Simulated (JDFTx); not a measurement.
**RbH under changes of volume**

One of the cells (27.503 Å³/atom); the others are scaled copies at fixed shape and fractional positions:

```
Rb H
1.0
     0.00000    3.01850    3.01850
     3.01850    0.00000    3.01850
     3.01850    3.01850    0.00000
Rb H
1 1
Cartesian
  0.0000 0.0000 0.0000
  3.0185 3.0185 3.0185
```

| Item | Value |
| --- | --- |
| Program | JDFTx 1.7.0 (patched build) |
| Functional | PBEsol |
| Potentials or basis | PseudoDojo-SR-PBEsol-0.4.1-standard with smoothed tails |
| Cutoff | 980 eV |
| Density cutoff | 7837 eV |
| k mesh | 8 × 8 × 8 |
| Occupations | fermi-dirac, width 0.05 eV |
| Spin | no spin polarisation |

```tsv
volume (Å³/atom)	energy over the lowest point (meV/atom)	pressure (GPa)	gap on the mesh (eV)
25.852	0.00	0.1	2.69
26.402	0.17	-0.2	2.71
26.953	1.18	-0.4	2.72
27.503	2.94	-0.6	2.73
28.053	5.40	-0.8	2.74
28.603	8.47	-1.0	2.75
29.153	?	?	?
```

Question: What does the run at 29.153 Å³/atom give?

Answer: Energy over the lowest point 12.10 meV/atom; pressure -1.1 GPa; gap on the mesh 2.76 eV.

Worked out: A Birch-Murnaghan fit of order 3 (a polynomial in V^(-2/3)) to the other rows has its minimum at 26.02 Å³/atom with B0 = V·E''(V) = 12.3 GPa and B' = 3.7. It gives 12.11 meV/atom at 29.153 Å³/atom, against the run's 12.10, and -dE/dV = -1.1 GPa, against -1.1. A straight line through the other rows of the gap, of slope 0.566 eV per unit of ln V (its deformation potential), extrapolates to 2.76 eV, against the run's 2.76.

Energies are extrapolated to zero smearing.

A mesh can miss the band edges. Spin-orbit coupling on Rb is left out.

Time and hardware: 7 timed runs behind this (PBEsol equation of state; inputs of 2 atoms) took 88 to 97 s of wall time each (median 91 s), on one thread of AMD EPYC 7571. Launch command: `jdftx -c 1 -i RbH.in -o RbH.out`. The hosts were shared with other jobs.
